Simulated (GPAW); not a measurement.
Runs of GPAW 26.7.0 on TiB2. Symmetry: P6/mmm, No. 191, hexagonal system. Conventional cell: a = 3.029 Å, b = 3.029 Å, c = 3.228 Å, α = 90.00°, β = 90.00°, γ = 120.00°. Ti (site symmetry 6/mmm) has 12 B at 2.38 Å as nearest neighbours. Around B (site symmetry -6m2) lie 3 B at 1.75 Å. 

```csv
task,level,potentials or basis,cell,k mesh,optimizer,fmax,max steps,convergence,gap on the mesh (eV),pressure (GPa),relaxed volume (Å³/atom)
single point,PBEsol,"PAW data sets generated in the run's folder for this functional, pw","atoms moved at random, drawn with an rms of 0.05 Å",10 × 10 × 8,-,-,-,-,none,-4.0,-
relaxation of cell and atoms,PBEsol+D3,"PAW data sets generated in the run's folder for this functional, pw",relaxed,7 × 7 × 6,BFGS,0.02 eV/Å,60,density=1e-05 forces=0.0001,none,-0.2,8.24
relaxation of cell and atoms,PBEsol+D3(BJ),"PAW data sets generated in the run's folder for this functional, pw",relaxed,7 × 7 × 6,BFGS,0.02 eV/Å,60,density=1e-05 forces=0.0001,none,-0.1,8.16
relaxation of cell and atoms,PBEsol+D3(BJ)+ATM,"PAW data sets generated in the run's folder for this functional, pw",relaxed,7 × 7 × 6,BFGS,0.02 eV/Å,60,density=1e-05 forces=0.0001,none,-0.2,8.22
single point,PBEsol,"PAW data sets generated in the run's folder for this functional, pw",as given,10 × 10 × 8,-,-,-,-,none,(b),-
relaxation of cell and atoms,PBEsol,"PAW data sets generated in the run's folder for this functional, pw",relaxed,7 × 7 × 6,BFGS,0.02 eV/Å,60,density=1e-05 forces=0.0001,none,0.0,(a)
relaxation of cell and atoms,PBEsol+D4,"PAW data sets generated in the run's folder for this functional, pw",relaxed,7 × 7 × 6,BFGS,0.02 eV/Å,60,density=1e-05 forces=0.0001,none,-0.1,8.25
```

Alike in all rows: no spin polarisation; cutoff (eV) 800; smearing fermi-dirac 0.05 eV.

Estimate the missing entries.

(a) 8.39; (b) -4.6.

Caveats: the real-space grid changes only in steps as the cell moves (some runs); pairwise dispersion overbinds metals, which lowers pressure and volume (some runs).

A gap of «none» marks a metal or a gap under the smearing width.

Runs at the PBE level aren't shown here.

Cost: 7 timed runs behind this (inputs of 3 atoms) took 35 s to 5.6 min of wall time each (median 49 s), on one thread of Intel Xeon 6975P-C (Granite Rapids) or Intel Xeon at 2.5 GHz (Skylake/Cascade Lake). For example: PBEsol cell relaxation, 35 s; PBEsol+D3(BJ) cell relaxation, 46 s; PBEsol+D3 cell relaxation, 47 s; PBEsol+D4 cell relaxation, 81 s; PBEsol single point (2 runs), 69 s to 5.6 min each. Each time covers all that its run computed. The hosts were shared, so the times are rough.
